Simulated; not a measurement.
Input and command of a calculation (plane waves; scalar-relativistic PAW potentials unless the input names others):

```yaml
crystal:
  lattice:
    - [3.1722909164, 0.0, 0.0]
    - [0.0, 2.971341319, -0.13911645]
    - [0.0, -0.13911645, 3.3559038133]
  atoms:
    - { symbol: Zr, position: [0.4231399306, 0.5, 0.5] }
    - { symbol: Cu, position: [0.0768600694, 0.0, 0.0] }
basis:
  ecutwfc: "120 eV"
kpoints:
  mp_grid: { grid: [12, 12, 12] }
hamiltonian:
  xc: pbesol
scf:
  occupations: { method: gaussian, width: 0.1 }
  max_iter: 60
output:
  forces: true
  eigenvalues: true
  stress: true
```

```bash
dft run input.yaml --threads 1 --pin off --max-ram 1331MiB --backend cpu --events-out ev --progress --plain --runs-dir out
```

Abridged log:
```
Basis set: ecut = 120 eV, 87 PW (Γ), exchange–correlation on 24×24×30 points (8 copies of the dense FFT grid, shifted against one another)
Bands: 20, of which v1, the nominal top of the filled ones, is band 16 counted from 1 (15 counted from 0)
Symmetry: 2 space group operations
k-points: 518 of 1728 (time reversal used)
SCF iter   1: F=—  HF=-10553.846863 eV  |F-HF|=—  |Δ(HF+E_count)|=         —  Δρ=1.26e0  dr2=2.80e2  ethr=1.77e-3  ⟨swp⟩=3.9  Hψ=35512  notcnv=0
SCF iter   2: F=—  HF=-10461.326973 eV  |F-HF|=—  |Δ(HF+E_count)|=    9.25e1  Δρ=5.55e-1  dr2=4.30e1  ethr=1.77e-3  ⟨swp⟩=3.1  Hψ=32557  notcnv=0  defer=117
SCF iter   3: F=—  HF=-10444.351187 eV  |F-HF|=—  |Δ(HF+E_count)|=    1.70e1  Δρ=1.88e-1  dr2=5.79e0  ethr=1.77e-3  ⟨swp⟩=3.1  Hψ=28034  notcnv=0  defer=62
SCF iter   4: F=—  HF=-10442.012698 eV  |F-HF|=—  |Δ(HF+E_count)|=    2.34e0  Δρ=7.12e-2  dr2=1.09e0  ethr=1.77e-3  ⟨swp⟩=2.0  Hψ=24219  notcnv=0  defer=103
SCF iter   5: F=—  HF=-10441.504166 eV  |F-HF|=—  |Δ(HF+E_count)|=   5.09e-1  Δρ=1.30e-2  dr2=5.41e-2  ethr=1.77e-3  ⟨swp⟩=2.0  Hψ=20613  notcnv=0  defer=103
SCF iter   6: F=—  HF=-10441.480281 eV  |F-HF|=—  |Δ(HF+E_count)|=   2.39e-2  Δρ=3.00e-3  dr2=3.20e-3  ethr=1.75e-4  ⟨swp⟩=2.2  Hψ=12569  notcnv=0  defer=103
SCF iter   7: F=—  HF=-10441.478974 eV  |F-HF|=—  |Δ(HF+E_count)|=   1.31e-3  Δρ=1.40e-3  dr2=5.69e-4  ethr=1.03e-5  ⟨swp⟩=2.0  Hψ=11626  notcnv=0  defer=103
SCF iter   8: F=—  HF=-10441.478684 eV  |F-HF|=—  |Δ(HF+E_count)|=   2.90e-4  Δρ=2.86e-4  dr2=2.36e-5  ethr=1.84e-6  ⟨swp⟩=2.2  Hψ=13741  notcnv=0  defer=103
SCF iter   9: F=—  HF=-10441.478300 eV  |F-HF|=—  |Δ(HF+E_count)|=   3.84e-4  Δρ=7.39e-5  dr2=1.51e-6  ethr=7.63e-8  ⟨swp⟩=2.3  Hψ=15924  notcnv=0  defer=103
SCF iter  10: F=-10441.478299 eV  HF=-10441.478299 eV  |F-HF|=8.63e-9  |Δ(HF+E_count)|=   3.41e-7  Δρ=1.69e-5  dr2=6.37e-8  ethr=3.23e-10  ⟨swp⟩=3.3  Hψ=38046  notcnv=0
SCF 1 converged in 10 iterations: F = -10441.478299 eV  dr2 = 6.37e-8
SCF converged after 10 iterations
Free energy (F): -10441.478299 eV
Harris-Foulkes:  -10441.478299 eV  (|F-HF|=8.63e-9)
Internal energy: -10441.471324 eV  (E = F + TS)
E sigma→0 (E₀):  -10441.474811 eV
Entropy (-TS):   -0.006976 eV (-3.488 meV/atom)
Fermi energy:    17.798447 eV
--- Forces (eV/Å), atoms counted from 1 ---
  atom   1  Zr     5.33294452     0.00000000     0.00000000
  atom   2  Cu    -5.33277484     0.00000000     0.00000000
--- Stress (GPa, compression-positive) ---
        1.657191       0.000000       0.000000
        0.000000      19.900398       3.163321
        0.000000       3.163321      36.335709
  P = ⅓ Tr σ = 19.2978 GPa (192.978 kbar)
```

Problem. Find the fault.

Solution. The fault is a cutoff far too low (basis.ecutwfc: 420 → "120 eV", the first being the value of the sound run). Setting it back cures it. The log, from which this was withheld above, says: «Warning: basis.ecutwfc = 120 eV is below the records' recommended 420 eV, and the density's cutoff is lower with it unless basis.ecutrho_ratio is high enough to keep the records' density cutoff: compare with a run at a higher cutoff» The run converged all the same, with an energy at zero smearing 137.7 eV/atom above the reference's, pressure 19.30 GPa, largest force 5.333 eV/Å, no gap on the mesh, so convergence alone doesn't show that an input is right. A reference run from the same start on usual settings converged with pressure 18.54 GPa, largest force 2.644 eV/Å, no gap on the mesh.

Of two timed runs behind this (inputs of 2 atoms), the shorter took 8.2 s of wall time and the longer 21 s, on one thread (processor not recorded). For example: PBEsol single point, 21 s. The program was a development build.
